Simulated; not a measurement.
**SrGaSnH: strain and displacement**

```
Sr Ga Sn H
1.0
     4.48290    0.00000    0.00000
    -2.24145    3.88231    0.00000
     0.00000    0.00000    5.19120
Sr Ga Sn H
1 1 1 1
Direct
  0.00000 0.00000 0.00000
  0.66667 0.33333 0.60060
  0.33333 0.66667 0.45210
  0.66667 0.33333 0.93660
```

Atoms are numbered in the order listed.

The conventional cell has a = 4.483 Å, b = 4.483 Å, c = 5.191 Å, α = 90.00°, β = 90.00°, γ = 120.00°. Sr (atom 1) is surrounded by 3 H at 2.61 Å. Around Ga (atom 2) lie 1 H at 1.74 Å. Sn (atom 3) is surrounded by 3 Ga at 2.70 Å. Around H (atom 4) lie 1 Ga at 1.74 Å.

The geometry is COD entry 4124022, unchecked; take it as a test cell.

Spin–orbit coupling is left out, though it moves levels of the heavy atoms by tenths of an eV or more.

Theory: DFT, LDA, all-electron PAW with datasets made for the crystal, scalar-relativistic.

Sampling and basis: a Γ-centred 7×7×5 k mesh, Fermi–Dirac smearing of 0.03 eV, cutoff 360 eV (chosen by the program for this cell), no spin polarisation.

The unchanged cell is at -3.96 GPa.

x, y and z are the Cartesian axes of the cell as listed; fractional coordinates follow a strain, and an engineering shear is twice the off-diagonal strain component.

Vzz stands for the principal value of largest size of the field-gradient tensor, whatever its axis.

Spin–orbit coupling is left out, which moves gradients at and beside heavy atoms by some per cent and at worst by a factor of two.

With equal xy, yz and zx engineering shear strains of -2 %: energy change +2 meV/atom; stress change (xx, yy, zz, yz, xz, xy) -0.19, 0.26, 0.03, 0.58, 0.37, 0.56 GPa, compression positive; change of the force on Sn3 (-0.018, -0.072, -0.001) eV/Å; Vzz in 10²¹ V/m²: Sr1 2.60 → 2.66 (η = 0.25), Ga2 3.11 → 3.10 (η = 0.25), Sn3 -10.59 → -10.77 (η = 0.16), H4 0.36 → 0.36 (η = 0.02).

Task: With this change (equal xy, yz and zx engineering shear strains of -1 %), what becomes of the energy and stress and forces and field gradients?

Result: Energy change under 1 meV/atom; stress change (xx, yy, zz, yz, xz, xy) -0.10, 0.11, 0.01, 0.29, 0.19, 0.28 GPa, compression positive; change of the force on Sn3 (-0.008, -0.036, 0.000) eV/Å; Vzz in 10²¹ V/m²: Sr1 2.60 → 2.62 (η = 0.13), Ga2 3.11 → 3.11 (η = 0.12), Sn3 -10.59 → -10.63 (η = 0.08), H4 0.36 → 0.36 (η = 0.01).

Task: With this change (equal xy, yz and zx engineering shear strains of +1 %), what becomes of the energy and stress and forces and field gradients?

Result: Energy change under 1 meV/atom; stress change (xx, yy, zz, yz, xz, xy) 0.11, -0.09, 0.01, -0.29, -0.19, -0.28 GPa, compression positive; change of the force on Sn3 (0.007, 0.036, 0.000) eV/Å; Vzz in 10²¹ V/m²: Sr1 2.60 → 2.62 (η = 0.12), Ga2 3.11 → 3.11 (η = 0.13), Sn3 -10.59 → -10.63 (η = 0.09), H4 0.36 → 0.36 (η = 0.01).

Task: With this change (equal xy, yz and zx engineering shear strains of +2 %), what becomes of the energy and stress and forces and field gradients?

Result: Energy change +2 meV/atom; stress change (xx, yy, zz, yz, xz, xy) 0.22, -0.15, 0.03, -0.57, -0.37, -0.56 GPa, compression positive; change of the force on Sn3 (0.013, 0.071, -0.001) eV/Å; Vzz in 10²¹ V/m²: Sr1 2.60 → 2.66 (η = 0.22), Ga2 3.11 → 3.10 (η = 0.25), Sn3 -10.59 → -10.74 (η = 0.18), H4 0.36 → 0.36 (η = 0.02).

Run times: 5 timed runs behind this (inputs of 4 atoms) needed 30 to 65 s of wall time each (median 53 s), on one thread of Intel Xeon 6975P-C (Granite Rapids). Launch command: `dft run input.yaml --threads 1 --pin off --max-ram 4096MiB --backend cpu --events-out ev --progress --plain --runs-dir out`. The hosts were shared, and the program was a development build.
